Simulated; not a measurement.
The system is LaAs.

```xyz
2
Lattice="3.9012 0.0000 0.0000 0.0000 3.9012 0.0000 0.0000 0.0000 3.3887" Properties=species:S:1:pos:R:3 pbc="T T T"
La    0.0000    0.0000    0.0000
As    1.9506    1.9506    1.6944
```

The cell comes from a database or a generator and needn't be the stable form of this composition.

Base run:

| Property | Result |
| --- | --- |
| Program | unnamed code |
| Functional | LDA |
| Potentials or basis | all-electron LAPW, scalar-relativistic |
| Cutoff | 151 eV |
| Density cutoff | 605 eV |
| Basis error allowed | 0.001 eV/atom |
| k mesh | 7 × 7 × 8 |
| Occupations | gaussian, width 0.01 eV |
| Spin | no spin polarisation |
| Hubbard terms | La f U = 5 eV |

Its results: pressure -3.2 GPa.

Q: The run is repeated on the same cell with these changes: occupations from gaussian, width 0.01 eV to gaussian, width 0.02 eV; hubbard terms from La f U = 5 eV to none. What comes out?

A: Pressure -5.0 GPa.

Caveats: U is the effective U less J, on atomic orbitals that reach past the spheres (some runs); U without spin polarisation on a metal has little footing (some runs); the U is typed as a test and isn't derived for this compound (some runs).

Not every run made on this cell is shown here.

Wall times with 2 atoms in the input: LDA single point, 3.3 s on 2 threads of Intel Xeon 6975P-C (Granite Rapids); LDA+U band structure, 13 s on 2 threads of Arm Neoverse V1. This isn't a like-for-like benchmark. The hosts were shared with other jobs. The program was a development build.
